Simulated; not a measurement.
Set up this calculation, as the native input.

| Property | Result |
| --- | --- |
| Task | single point |
| Functional | PBE |
| Potentials or basis | built-in PAW |
| Cutoff | 420 eV (not typed: the program's choice for these potentials) |
| k mesh | 13 × 13 × 13 |
| Occupations | fermi-dirac, width 0.05 eV |
| Spin | no spin polarisation |

Ti2Cd:

```
Cd Ti
1.0
    -1.43250    1.43250    6.71000
     1.43250   -1.43250    6.71000
     1.43250    1.43250   -6.71000
Cd Ti
1 2
Direct
  0.02350 0.00264 0.02493
  0.67908 0.65651 0.98441
  0.31405 0.32720 0.99668
```

The cell isn't the ideal one: atoms moved at random, drawn with an rms of 0.05 Å.

One way to write it, as run:

input.yaml

```yaml
crystal:
  lattice:
    - [-1.4325, 1.4325, 6.71]
    - [1.4325, -1.4325, 6.71]
    - [1.4325, 1.4325, -6.71]
  atoms:
    - { symbol: Cd, position: [0.023502, 0.002639, 0.024934] }
    - { symbol: Ti, position: [0.679081, 0.656511, -0.015586] }
    - { symbol: Ti, position: [0.314046, 0.327198, -0.003317] }
hamiltonian:
  xc: pbe
  pseudopotentials: { kind: paw }
kpoints:
  mp_grid: { grid: [13, 13, 13] }
scf:
  occupations: { method: fermi_dirac, width: 0.05 }
output:
  forces: true
  stress: true
  eigenvalues: true
```

Potentials or basis: built-in PAW.

The run is started by

```sh
$ dft run input.yaml --threads 2 --pin off --max-ram 5120MiB --backend cpu --events-out ev --progress --plain --runs-dir out
```

It gave:

- Pressure: 0.6 GPa
- Largest force: 0.299 eV/Å
- Band gap on the k mesh: none (metal or under the smearing width)

It took 45 s on 2 threads of Intel(R) Xeon(R) Processor @ 2.70GHz, with other jobs on the host, peak memory 1.4 GiB.
